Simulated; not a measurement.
# Phonon spectrum of ScS

Theory: DFT PBE, scalar-relativistic, plane waves, PAW. Plane waves to 420 eV; Γ-centred k mesh 16×16×16; Fermi-Dirac smearing of 0.15 eV. No spin polarisation. Phonons by linear response, acoustic sum rule imposed.

The cell, relaxed at this level:
```
CELL_PARAMETERS angstrom
0.00000 2.61091 2.61091
2.61091 0.00000 2.61091
2.61091 2.61091 0.00000
ATOMIC_POSITIONS crystal
Sc 0.50000 0.50000 0.50000
S 0.00000 0.00000 0.00000
```

In a metal, frequencies and elastic constants depend on the k mesh and the smearing, soft modes and shear constants most. Spin polarisation was left out, and a magnetic state may lie lower. A semilocal functional can close a gap that the real compound has.

Force constants from linear response on a 4×4×4 q mesh.

Path: Γ–X–U | K–Γ–L–W–X. Distance along the path (Å⁻¹), then the branches (cm⁻¹, negative for imaginary):
```
0.000  0 0 0 298 298 298
0.150  29 29 64 297 299 299
0.301  53 53 119 291 301 301
0.451  73 73 157 281 301 301
0.602  89 89 164 281 301 301
0.752  102 102 144 294 300 300
0.902  109 109 124 300 300 306
1.053  110 110 115 301 301 314
1.203  110 110 113 301 301 316
1.256  110 111 113 301 301 316
1.310  112 113 114 300 301 315
1.363  112 114 118 300 300 315
1.416  111 117 122 299 300 314
1.469  110 121 127 297 299 313
1.522  109 125 131 296 298 312
1.575  109 130 134 294 298 310
1.629  109 135 136 291 297 309
1.629  109 135 136 291 297 309
1.788  112 135 150 281 296 305
1.948  116 134 163 271 294 302
2.107  115 145 164 268 291 302
2.267  104 148 157 276 288 303
2.426  86 118 148 286 292 303
2.586  60 82 113 294 297 302
2.745  31 42 61 298 298 299
2.905  0 0 0 298 298 298
3.035  32 32 49 298 298 299
3.165  63 63 93 298 298 300
3.296  92 92 129 295 295 300
3.426  118 118 150 291 291 298
3.556  141 141 152 284 284 297
3.687  134 158 158 276 276 301
3.817  108 170 170 269 269 305
3.947  94 174 174 266 266 306
4.053  96 170 172 267 269 306
4.160  100 162 169 270 275 306
4.266  106 151 165 274 284 306
4.372  110 140 160 276 292 305
4.479  115 131 153 277 299 305
4.585  118 126 147 277 303 306
4.691  120 122 141 277 306 306
4.798  121 121 139 276 307 307
4.873  117 125 138 278 306 308
4.948  113 128 135 281 305 309
5.023  111 128 130 286 305 311
5.099  110 125 125 290 304 312
5.174  111 120 121 295 303 314
5.249  112 115 116 298 302 315
5.324  111 112 113 300 301 316
5.399  110 110 113 301 301 316
```

Timing: the PBE phonon run behind this took 15 min of wall time on 2 threads (processor not recorded). The program was a development build.
